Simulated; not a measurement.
# Energy landscape near a AlCuTe₂ structure

Level of theory: DFT PBE, scalar-relativistic, plane waves, PAW.

Cutoff 420 eV; k points 6×6×6 on the computed 8-atom cell (Γ-centred); Gaussian smearing, width 0.02 eV; no spin polarisation.

Reference cell:

```
Al Cu Te
1.0
    -2.98800    2.98800    5.90200
     2.98800   -2.98800    5.90200
     2.98800    2.98800   -5.90200
Al Cu Te
2 2 4
Cartesian
  0.0000 0.0000 5.9020
  2.9880 0.0000 2.9510
  0.0000 0.0000 0.0000
  0.0000 2.9880 2.9510
  1.4940 1.4940 1.4755
  -1.4940 1.4940 4.4265
  1.4940 1.4940 7.3775
  1.4940 -1.4940 4.4265
```

Each variant moves atoms of this cell by the vectors given, if any (Å), and then applies a symmetric strain (tensor components, Cartesian axes). The reference cell isn't relaxed at this level. Energies are per atom at zero smearing, counted from the reference cell. Pressure is positive in compression.

1. strain (xx yy zz yz xz xy, %) -2.89 -2.89 -5.88 0.00 0.00 -1.53; moves: Al1 (0.000, 0.000, -0.055); Al2 (0.000, 0.000, -0.055); Cu3 (0.000, 0.000, 0.137); Cu4 (0.000, 0.000, 0.137); Te5 (-0.035, -0.177, -0.041); Te6 (0.177, 0.035, -0.041); Te7 (0.035, 0.177, -0.041); Te8 (-0.177, -0.035, -0.041)
2. strain (xx yy zz yz xz xy, %) 6.88 6.88 -2.12 0.00 0.00 0.00; moves: Te5 (-0.212, 0.000, 0.000); Te6 (0.000, 0.212, 0.000); Te7 (0.212, 0.000, 0.000); Te8 (0.000, -0.212, 0.000)
3. strain (xx yy zz yz xz xy, %) 0.33 0.33 1.83 0.00 0.00 0.00; moves: Te5 (0.141, 0.000, 0.000); Te6 (0.000, -0.141, 0.000); Te7 (-0.141, 0.000, 0.000); Te8 (0.000, 0.141, 0.000)
4. no strain; moves: Te6 (-0.015, -0.034, 0.025)
5. no strain; moves: Te8 (0.000, 0.000, 0.045)
6. strain (xx yy zz yz xz xy, %) -1.86 -1.86 -0.36 0.00 0.00 0.00; moves: Te5 (-0.212, 0.000, 0.000); Te6 (0.000, 0.212, 0.000); Te7 (0.212, 0.000, 0.000); Te8 (0.000, -0.212, 0.000)
7. strain (xx yy zz yz xz xy, %) -2.11 -2.11 6.89 0.00 0.00 0.00; moves: Te5 (-0.085, 0.000, 0.000); Te6 (0.000, 0.085, 0.000); Te7 (0.085, 0.000, 0.000); Te8 (0.000, -0.085, 0.000)
8. strain (xx yy zz yz xz xy, %) -1.13 -1.13 4.87 0.00 0.00 0.00; moves: Te5 (-0.085, 0.000, 0.000); Te6 (0.000, 0.085, 0.000); Te7 (0.085, 0.000, 0.000); Te8 (0.000, -0.085, 0.000)

The reference cell has pressure 4.05 GPa, largest force 0.562 eV/Å and gap 1.49 eV.

```json
{"result": "A", "ΔE (meV/atom)": "57.5", "P (GPa)": "-2.15", "largest force (eV/Å)": "1.23", "gap on mesh (eV)": "0.24"}
{"result": "B", "ΔE (meV/atom)": "373.0", "P (GPa)": "18.56", "largest force (eV/Å)": "3.47", "gap on mesh (eV)": "0.97"}
{"result": "C", "ΔE (meV/atom)": "-14.5", "P (GPa)": "2.06", "largest force (eV/Å)": "0.19", "gap on mesh (eV)": "1.12"}
{"result": "D", "ΔE (meV/atom)": "1.1", "P (GPa)": "4.06", "largest force (eV/Å)": "0.70", "gap on mesh (eV)": "1.49"}
{"result": "E", "ΔE (meV/atom)": "-6.8", "P (GPa)": "2.05", "largest force (eV/Å)": "0.17", "gap on mesh (eV)": "1.05"}
{"result": "F", "ΔE (meV/atom)": "67.0", "P (GPa)": "3.96", "largest force (eV/Å)": "1.74", "gap on mesh (eV)": "1.65"}
{"result": "G", "ΔE (meV/atom)": "80.7", "P (GPa)": "7.18", "largest force (eV/Å)": "1.51", "gap on mesh (eV)": "1.11"}
{"result": "H", "ΔE (meV/atom)": "3.4", "P (GPa)": "4.12", "largest force (eV/Å)": "0.88", "gap on mesh (eV)": "1.50"}
```

(1) Which variant gave which result?

Spin-orbit coupling is left out, which matters for the bands of heavy elements.

Answers

(1) A is 2, B is 1, C is 8, D is 5, E is 7, F is 3, G is 6, H is 4.

Cost: 9 timed runs behind this (PBE single point; inputs of 8 atoms) took 24 s to 1.8 min of wall time each (median 34 s), on one thread (processor not recorded). The program was a development build.
